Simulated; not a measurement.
# Mg3ZnO4: the band gap up the ladder of functionals

One table from this session's results is given with a row withheld; the runs are named, their logs left out.

The runs shown are made with an electronic-structure code. PAW datasets, plane waves. The values are computed, spin-unpolarised, and not measurements.

### The cell

The cell was relaxed beforehand with r2SCAN.

Space group R-3m (No. 166), trigonal; a = 2.986 Å, c = 29.206 Å in the conventional setting, 9.40 Å³ an atom. Mg has 6 O at 2.09–2.11 Å; Mg has 6 O at 2.11 Å; Zn has 6 O at 2.13 Å; O has 6 Mg at 2.11 Å; O has 3 Mg at 2.09 Å and 3 Zn at 2.13 Å.

Structure file:

Space group R-3m:H (No. 166). a = 2.986 Å, b = 2.986 Å, c = 29.206 Å, α = 90.00°, β = 90.00°, γ = 120.00°
```csv
atom,site,symmetry,x,y,z
Mg,6c,3m,0.0000,0.0000,0.7503
Mg,3b,-3m,0.6667,0.3333,0.8333
Zn,3a,-3m,0.0000,0.0000,0.0000
O,6c,3m,0.0000,0.0000,0.8748
O,6c,3m,0.6667,0.3333,0.9570
```

The first run:

Contents of input.yaml:

```yaml
crystal:
  lattice:
    - [1.4932351784, 0.8621197322, 9.7354106656]
    - [-1.4932351784, 0.8621197322, 9.7354106656]
    - [0.0, -1.7242394644, 9.7354106656]
  atoms:
    - { symbol: Mg, position: [0.7503125153, 0.7503125153, 0.7503125153] }
    - { symbol: Mg, position: [0.5, 0.5, 0.5] }
    - { symbol: Mg, position: [0.2496874847, 0.2496874847, 0.2496874847] }
    - { symbol: Zn, position: [0.0, 0.0, 0.0] }
    - { symbol: O, position: [0.8748201261, 0.8748201261, 0.8748201261] }
    - { symbol: O, position: [0.623656348, 0.623656348, 0.623656348] }
    - { symbol: O, position: [0.376343652, 0.376343652, 0.376343652] }
    - { symbol: O, position: [0.1251798739, 0.1251798739, 0.1251798739] }
kpoints:
  mp_grid: { grid: [10, 10, 10] }
  band_path:
    path:
      - [[0.0, 0.0, 0.0], [0.5, 0.5, 0.5], [0.8281053359715, 0.1718946640285, 0.5]]
      - [[0.5, -0.1718946640285, 0.1718946640285], [0.5, -8.179716144952e-17, -4.216441412641e-16], [0.0, 0.0, 0.0], [0.3359473320143, -0.3359473320143, 5.94896756355e-18]]
      - [[0.6640526679857, 1.338632859832e-16, 0.3359473320143], [0.5, 2.86742598371e-16, 0.5], [0.0, 0.0, 0.0]]
    npoints: 10
hamiltonian:
  xc: pbe
scf:
  occupations: { method: fermi_dirac, width: 0.02 }
  n_extra_bands: 6
output:
  forces: true
  stress: true
  eigenvalues: true
```

Run with:

```sh
> dft run input.yaml --threads 4 --pin off --max-ram 5529MiB --backend cpu --events-out ev --progress --plain --runs-dir out
```

Among the steps run: PBE band path; r2SCAN at the same geometry; HSE06; PBE0 at the same geometry.

One table of the session follows, with a row left open; its other results are not shown here.

| level | gap (eV) |
| --- | --- |
| PBE | 3.39 |
| r2SCAN | 4.12 |
| HSE06 | 5.19 |
| PBE0 | ? |

**Question.** Estimate the row for PBE0.

As computed: gap (eV): 5.93. In the column «gap (eV)» it is the highest.

Meshes: PBE 10×10×10, r2SCAN 10×10×10, HSE06 6×6×6, PBE0 6×6×6

What this shows: The gap runs from 3.39 eV (PBE) to 5.93 eV (PBE0). PBE reaches 65 % of the HSE06 value, and r2SCAN 79 %. PBE0 lies 0.73 eV above HSE06, which differs from it by screening the long-range exchange.

Limits of these values: Warnings in the runs' records: stress exchange threshold loose, stress scf threshold loose.

Wall-clock times with 8 atoms in the input: PBE band structure, 7 s; r2SCAN single point, 13 s; PBE0 single point, 2.8 min; HSE06 single point, 2.8 min. They ran on 4 threads of Arm Neoverse V1. Each time covers all that its run computed. The hosts were shared with other jobs. The program was a development build.
